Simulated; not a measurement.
Bulk crystal (ZrS$_{2}$) after relaxation:

```cif
data_structure
_symmetry_space_group_name_H-M 'P-3m1'
_symmetry_Int_Tables_number 164
_cell_length_a 3.6278
_cell_length_b 3.6278
_cell_length_c 5.8857
_cell_angle_alpha 90.000
_cell_angle_beta 90.000
_cell_angle_gamma 120.000
_cell_volume 67.08
loop_
_atom_site_label
_atom_site_type_symbol
_atom_site_symmetry_multiplicity
_atom_site_Wyckoff_symbol
_atom_site_fract_x
_atom_site_fract_y
_atom_site_fract_z
_atom_site_occupancy
Zr1 Zr 1 a 0.00000 0.00000 0.00000 1
S1 S 2 d 0.33333 0.66667 0.24682 1
```

Miller indices refer to the conventional cell of P-3m1 (No. 164), a = 3.628 Å, b = 3.628 Å, c = 5.886 Å, α = 90.00°, β = 90.00°, γ = 120.00°. The bulk's gap is 0.76 eV.

The (011) slab of 4 planes, 8.8 Å thick with 15 Å of vacuum as cut; outer planes ZrS2 (top) and ZrS2 (bottom).

Theory: DFT PBEsol, scalar-relativistic, plane waves, PAW. Cutoff 420 eV; k points 8×4×1 on the computed 12-atom cell (Γ-centred); Gaussian smearing, width 0.05 eV; no spin polarisation. The cell repeats along c with a dipole correction in the vacuum.

Results for the relaxed slab:

For the relaxed slab, the surface energy (mean of both faces) is 0.58 J/m² and the gap of the slab on the mesh is 1.06 eV. The bulk valence band top under the vacuum level is 5.99 eV and the bulk conduction band bottom under the vacuum level is 5.23 eV.

Relaxation lowers the energy by 0.260 J/m² a face; the largest move is 0.415 Å.

```
plane (bottom to top) atoms spacing to next, bulk (Å) relaxed (Å) change (%) rumpling (Å)
                    1   ZrS2                      2.772        2.857        +3.1         0.840
                    2   ZrS2                      2.772        2.747        -0.9         0.446
                    3   ZrS2                      2.772        2.857        +3.1         0.446
                    4   ZrS2                                                             0.840
```

Wall-clock times, where recorded: PBEsol cell relaxation (3 atoms), 16 s on 2 threads; PBEsol single point (2 runs, 3 to 12 atoms), 42 to 68 s each on one thread; PBEsol relaxation (12 atoms), 10 min on one thread. They ran on Arm Neoverse V1 or Intel Xeon at 2.5 GHz (Skylake/Cascade Lake), where recorded. The times give a sense of scale, and aren't a controlled comparison. Some hosts were shared with other jobs. The program was a development build.
